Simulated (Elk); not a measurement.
# CaS (Fm-3m): loss function against momentum transfer

```yaml
crystal:
  lattice:
    - [0.00000, 2.84300, 2.84300]
    - [2.84300, 0.00000, 2.84300]
    - [2.84300, 2.84300, 0.00000]
  atoms:
    - { symbol: Ca, position: [0.00000, 0.00000, 0.00000] }
    - { symbol: S, position: [0.50000, 0.50000, 0.50000] }
```

Conventional cell: a = 5.686 Å, b = 5.686 Å, c = 5.686 Å, α = 90.00°, β = 90.00°, γ = 90.00°. Around Ca (atom 1) lie 6 S at 2.84 Å. S (atom 2) is surrounded by 6 Ca at 2.84 Å.

Computed, not measured; unless marked otherwise by LDA, all-electron APW+lo in Elk 11.2.3 with local patches, scalar-relativistic. k mesh 8×8×8, line width of 0.190 eV, RKmax 7.5. Cell and positions are as listed in the database, not relaxed. This phase needn't be the one found at ambient conditions.

Random-phase approximation with local fields up to 2.5 bohr⁻¹ and an energy cutoff (emaxrf) of 41 eV, q along [110], window to 30 eV, curves smoothed by a further Gaussian of 0.3 eV.

Problem. Where does the highest loss peak inside the window lie at each momentum transfer?

Solution. 

```tsv
q (Å⁻¹)	peak (eV)	height
0.391	18.59	1.17
0.781	20.12	0.98
1.172	21.11	0.76
```

The highest peak can change from one feature to another as q grows.

Problem. Tabulate −Im 1/ε(q, E).

Solution. 

```
E (eV)  q = 0.39  q = 0.78  q = 1.17
   0.8     0.002     0.001     0.001
   1.4     0.003     0.002     0.002
   2.0     0.004     0.004     0.003
   2.6     0.008     0.006     0.006
   3.2     0.020     0.017     0.015
   3.8     0.045     0.036     0.031
   4.4     0.067     0.054     0.048
   5.0     0.085     0.072     0.066
   5.6     0.105     0.092     0.088
   6.2     0.130     0.111     0.122
   6.8     0.157     0.138     0.155
   7.4     0.184     0.180     0.191
   8.0     0.215     0.218     0.208
   8.6     0.269     0.257     0.236
   9.2     0.329     0.311     0.279
   9.8     0.471     0.389     0.310
  10.4     0.569     0.443     0.340
  11.0     0.553     0.444     0.333
  11.6     0.578     0.461     0.325
  12.2     0.619     0.598     0.400
  12.8     0.903     0.819     0.484
  13.4     1.066     0.848     0.528
  14.0     1.037     0.670     0.506
  14.6     1.034     0.644     0.437
  15.2     1.006     0.587     0.392
  15.8     0.887     0.601     0.403
  16.4     0.885     0.642     0.454
  17.0     0.907     0.732     0.504
  17.6     1.087     0.871     0.597
  18.2     1.131     0.932     0.623
  18.8     1.152     0.932     0.588
  19.4     1.109     0.950     0.569
  20.0     1.015     0.978     0.655
  20.6     0.835     0.933     0.739
  21.2     0.696     0.869     0.756
  21.8     0.602     0.792     0.713
  22.4     0.587     0.714     0.692
  23.0     0.520     0.632     0.643
  23.6     0.422     0.526     0.536
  24.2     0.411     0.521     0.573
  24.8     0.414     0.497     0.581
  25.4     0.415     0.476     0.549
  26.0     0.453     0.496     0.566
  26.6     0.443     0.475     0.556
  27.2     0.435     0.432     0.474
  27.8     0.527     0.495     0.504
  28.4     0.559     0.504     0.524
  29.0     0.612     0.558     0.602
  29.6     0.624     0.615     0.668
```

Caveats: semilocal gaps are low, and what follows the gap (onsets, screening, light masses) shifts with it; an audit marked the listed cell as up to 0.3 per cent off later refinements; this read-out of Elk was held against a second program or published values on a few crystals only; spectra summed at the mesh points alone; local fields cut at few waves; the k mesh is coarse, so small wiggles aren't features, and a higher peak can lie above the window.

Run times: 3 timed runs behind this (inputs of 2 atoms) took 5.6 to 6.2 min of wall time each, on one thread of Intel Xeon Platinum 8488C (Sapphire Rapids). Launch command: `OMP_NUM_THREADS=1 elk`. The hosts were shared with other jobs.
